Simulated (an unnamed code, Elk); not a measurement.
## CaSe: Kohn–Sham core eigenvalues

```
CELL_PARAMETERS angstrom
0.00000 2.95600 2.95600
2.95600 0.00000 2.95600
2.95600 2.95600 0.00000
ATOMIC_POSITIONS crystal
Ca 0.00000 0.00000 0.00000
Se 0.50000 0.50000 0.50000
```

Atom numbers follow the list: Ca1, Se2.

Conventional cell: a = 5.912 Å, b = 5.912 Å, c = 5.912 Å, α = 90.00°, β = 90.00°, γ = 90.00°. Ca (atom 1) is surrounded by 6 Se at 2.96 Å. Around Se (atom 2) lie 6 Ca at 2.96 Å.

The cell is COD entry 1010880, as deposited and not checked against the literature; nothing was relaxed. It is an old determination, and later ones may differ.

Method: DFT, PBE, all-electron APW+lo, Dirac cores, scalar-relativistic bands in Elk 11.2.3 with local patches.

Sampling and basis: a Γ-centred 8×8×8 k mesh, Fermi–Dirac smearing of 0.0272 eV, R·Kmax = 8 on the mean sphere radius, lmax = 10, no spin polarisation; local orbitals for empty d or f shells were added to the species files; the unnamed code's LAPW agrees with Elk's plain run of this crystal within 0.15 eV in the gap (where the two part, Elk's levels and gaps are left out).

Levels are Kohn–Sham eigenvalues in eV below the valence-band top. Cores are solved by the Dirac equation on point nuclei, without Breit or QED terms; the bands are scalar-relativistic. These are initial-state values: measured binding energies are usually larger (except deep s levels of the heaviest atoms), while splittings and shifts carry over better.

Ca1 (sphere radius 2.40 bohr, 18.16 e inside): 1s 3941.5, 2s 406.77, 2p1/2 329.61, 2p3/2 325.92
Se2 (sphere radius 2.40 bohr, 32.61 e inside): 1s 12493.7, 2s 1599.22, 2p1/2 1433.87, 2p3/2 1392.11, 3s 206.17, 3p1/2 149.64, 3p3/2 143.77

**Question.** What are the spin–orbit splittings of the core shells of Se2?

**Answer.** 2p 41.8 eV, 3p 5.9 eV.

Wall time with 2 atoms in the input: unnamed code, 12 s on one thread of Arm Neoverse V1. Time covers all that its run computed. The hosts were shared, so the times are rough. The unnamed code was a development build.
